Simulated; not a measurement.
## BaSnF₄: zone-centre modes

These are results of an electronic-structure code, DFT PBEsol, scalar-relativistic, plane waves, PAW, not measurements. Cutoff 420 eV, Γ-centred 6×6×6 k-points, Gaussian smearing of 0.05 eV. No spin polarisation.

The starting cell (relaxed at this level; it needn't be the usual structure):

```yaml
crystal:
  lattice:
    - [2.12202, 1.22515, 6.81798]
    - [-2.12202, 1.22515, 6.81798]
    - [0.00000, -2.45030, 6.81798]
  atoms:
    - { symbol: Ba, position: [0.00000, 0.00000, 0.00000] }
    - { symbol: Sn, position: [0.50000, 0.50000, 0.50000] }
    - { symbol: F, position: [0.62110, 0.62110, 0.62110] }
    - { symbol: F, position: [0.13003, 0.13003, 0.13003] }
    - { symbol: F, position: [0.86997, 0.86997, 0.86997] }
    - { symbol: F, position: [0.37890, 0.37890, 0.37890] }
```

Harmonic modes by finite displacements of 0.02 Å, without the LO–TO term.

(1) At this geometry, is the structure stable against these modes?

(2) List the wavenumbers in cm⁻¹.

Results:

(1) No: 2 modes are unstable, the strongest at 108i cm⁻¹.

(2) 108i, 108i, 0, 0, 0, 68, 70, 70, 154, 197, 198, 198, 214, 214, 233, 247, 247, 294.

Cost: 1 run of about 2.1 core-minutes, on Arm Neoverse V2 (shared hosts).